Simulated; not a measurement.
A plane-wave DFT run (scalar-relativistic PAW potentials unless the input names others): input and command.

```yaml
crystal:
  lattice:
    - [1.68414734, 0.0, 0.0]
    - [-0.84207367, 1.45851438, 0.0]
    - [0.0, 0.0, 2.79894276]
  atoms:
    - { symbol: Zn, position: [0.3333333333, 0.6666666667, 0.0053318651] }
    - { symbol: Zn, position: [0.6666666667, 0.3333333333, 0.5053318651] }
    - { symbol: O, position: [0.3333333333, 0.6666666667, 0.3767681349] }
    - { symbol: O, position: [0.6666666667, 0.3333333333, 0.8767681349] }
basis:
  ecutwfc: 420
kpoints:
  mp_grid: { grid: [9, 9, 5] }
hamiltonian:
  xc: pbesol
scf:
  occupations: { method: gaussian, width: 0.02 }
  max_iter: 100
output:
  forces: true
  eigenvalues: true
  stress: true
```

```bash
dft run input.yaml --threads 2 --pin off --max-ram 5120MiB --backend cpu --events-out ev --progress --plain --runs-dir out
```

Abridged log:
```
Pseudopotentials: kind: paw
Pseudopotential: Zn, paw, valence charge 12, recommended cutoff 420 eV (normal)
Pseudopotential: O, paw, valence charge 6, recommended cutoff 420 eV (normal)
Functional definition: PBEsol
Crystal: 4 atoms, lattice volume = 6.875 Å³
Basis set: ecut = 420 eV, 135 PW (Γ), exchange–correlation on 24×24×40 points (8 copies of the dense FFT grid, shifted against one another)
Bands: 22, of which v1, the nominal top of the filled ones, is band 18 counted from 1 (17 counted from 0)
Symmetry: 12 space group operations
Space group: P63mc (ITA 186), of the structure as read, at distance tolerance 1.9e-5 Å
k-points: 36 of 405 (time reversal used)
Initial density: superposition of atomic densities (neutral atoms: chi_scale 0, normalization atom), corrected by the library's trained network
Initial wavefunctions: pseudopotential atomic-orbital guess
Functional: x = pbesol(κ = 0.804, μ = 0.12345679), c = pbesol(β = 0.046)
SCF iter   1: F=—  HF=-7330.153606 eV  |F-HF|=—  |Δ(HF+E_count)|=         —  Δρ=1.42e0  dr2=4.62e1  ethr=1.77e-3  ⟨swp⟩=20.6  Hψ=9630  notcnv=0
SCF iter   2: F=—  HF=-7316.334636 eV  |F-HF|=—  |Δ(HF+E_count)|=    1.38e1  Δρ=4.19e-1  dr2=2.73e0  ethr=1.77e-3  ⟨swp⟩=11.5  Hψ=6858  notcnv=0  defer=2
SCF iter   3: F=—  HF=-7320.983492 eV  |F-HF|=—  |Δ(HF+E_count)|=    4.65e0  Δρ=2.79e-1  dr2=1.66e0  ethr=1.77e-3  ⟨swp⟩=10.1  Hψ=4664  notcnv=0  defer=7
SCF iter   4: F=—  HF=-7321.234731 eV  |F-HF|=—  |Δ(HF+E_count)|=   2.51e-1  Δρ=4.15e-2  dr2=4.59e-2  ethr=1.77e-3  ⟨swp⟩=6.8  Hψ=3823  notcnv=0  defer=2
SCF iter   5: F=—  HF=-7321.187220 eV  |F-HF|=—  |Δ(HF+E_count)|=   4.75e-2  Δρ=8.35e-3  dr2=1.13e-3  ethr=1.27e-4  ⟨swp⟩=7.8  Hψ=3951  notcnv=0  defer=2
SCF iter   6: F=—  HF=-7321.187436 eV  |F-HF|=—  |Δ(HF+E_count)|=   2.16e-4  Δρ=5.08e-3  dr2=7.45e-4  ethr=3.15e-6  ⟨swp⟩=6.7  Hψ=3870  notcnv=0  defer=2
SCF iter   7: F=—  HF=-7321.187229 eV  |F-HF|=—  |Δ(HF+E_count)|=   2.08e-4  Δρ=6.74e-4  dr2=1.19e-5  ethr=2.07e-6  ⟨swp⟩=4.0  Hψ=2004  notcnv=0  defer=2
SCF iter   8: F=—  HF=-7321.187043 eV  |F-HF|=—  |Δ(HF+E_count)|=   1.85e-4  Δρ=1.16e-4  dr2=2.42e-7  ethr=3.31e-8  ⟨swp⟩=7.1  Hψ=3604  notcnv=0  defer=2
SCF iter   9: F=—  HF=-7321.187044 eV  |F-HF|=—  |Δ(HF+E_count)|=   6.42e-7  Δρ=9.77e-5  dr2=2.51e-7  ethr=2.78e-10  ⟨swp⟩=47.8  Hψ=20042  notcnv=0
SCF iter  10: F=-7321.187044 eV  HF=-7321.187044 eV  |F-HF|=1.67e-10  |Δ(HF+E_count)|=   7.60e-8  Δρ=2.55e-6  dr2=1.35e-10  ethr=2.78e-10  ⟨swp⟩=18.0  Hψ=10437  notcnv=0
SCF 1 converged in 10 iterations: F = -7321.187044 eV  dr2 = 1.35e-10
SCF converged after 10 iterations
Free energy (F): -7321.187044 eV
Harris-Foulkes:  -7321.187044 eV  (|F-HF|=1.67e-10)
Internal energy: -7321.186534 eV  (E = F + TS)
E sigma→0 (E₀):  -7321.186789 eV
Entropy (-TS):   -0.000510 eV (-0.128 meV/atom)
Fermi energy:    87.881698 eV
--- Forces (eV/Å), atoms counted from 1 ---
  atom   1  Zn     0.00000000     0.00000000    10.08784213
  atom   2  Zn     0.00000000     0.00000000    10.08784213
  atom   3  O      0.00000000     0.00000000   -10.08782726
  atom   4  O      0.00000000     0.00000000   -10.08782726
--- Stress (GPa, compression-positive) ---
    14027.912002       0.000000       0.000000
        0.000000   14027.912002       0.000000
        0.000000       0.000000   14066.545389
  P = ⅓ Tr σ = 14040.7898 GPa (140407.898 kbar)
```

Question: The run was meant for a cell not far from equilibrium. What should be changed?

Answer: The fault is a lattice far too small (lattice vectors times 0.529). Setting it back cures it. The run converged all the same, with an energy at zero smearing 90.8 eV/atom above the reference's, pressure 14040.79 GPa, largest force 10.088 eV/Å, no gap on the mesh, so convergence alone doesn't show that an input is right. A reference run of the cell with lattice vectors 3.1826 0.0000 0.0000; -1.5913 2.7562 0.0000; 0.0000 0.0000 5.2892 Å and the atoms in their places converged with pressure 2.18 GPa, largest force 0.002 eV/Å, gap on the mesh 0.68 eV.

The run took 0.68 s on 2 threads of AMD EPYC 9R45 96-Core Processor (Zen 5) (shared host), peak memory 0.32 GiB.